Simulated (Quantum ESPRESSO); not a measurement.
HgTe (Coloradoite): equation of state with optB88-vdW

HgTe (Coloradoite):

```
CELL_PARAMETERS angstrom
0.00000 3.21450 3.21450
3.21450 0.00000 3.21450
3.21450 3.21450 0.00000
ATOMIC_POSITIONS crystal
Hg 0.00000 0.00000 0.00000
Te 0.75000 0.75000 0.75000
```

| Property | Result |
| --- | --- |
| Program | Quantum ESPRESSO 7.5 |
| Task | equation of state |
| Functional | optB88-vdW |
| Potentials or basis | PseudoDojo 0.4.1 SR PBE standard |
| Cutoff | 1088 eV |
| Density cutoff | 4354 eV |
| k mesh | 7 × 7 × 7 |
| Occupations | fermi-dirac, width 0.05 eV |
| Spin | no spin polarisation |

```json
{"Equilibrium volume": "36.42 Å³/atom (rough: see the caveat)", "Bulk modulus": "36 GPa (rough)"}
```

Energy against volume, from the lowest point:
| volume (Å³/atom) | energy (meV/atom) |
| --- | --- |
| 31.223 | 110.01 |
| 31.887 | 78.83 |
| 32.551 | 53.56 |
| 33.215 | 33.59 |
| 33.880 | 18.33 |
| 34.544 | 7.28 |
| 35.208 | 0.00 |

All runs of the series together: 8.1 min on 1 thread of AMD EPYC 9R45 96-Core Processor (Zen 5) (shared host).

Caveat: the potentials were made for another functional, which shifts forces and pressure; the minimum lies near or beyond the end of the volumes run. Spin-orbit coupling is left out, which matters for the levels of Hg, Te.
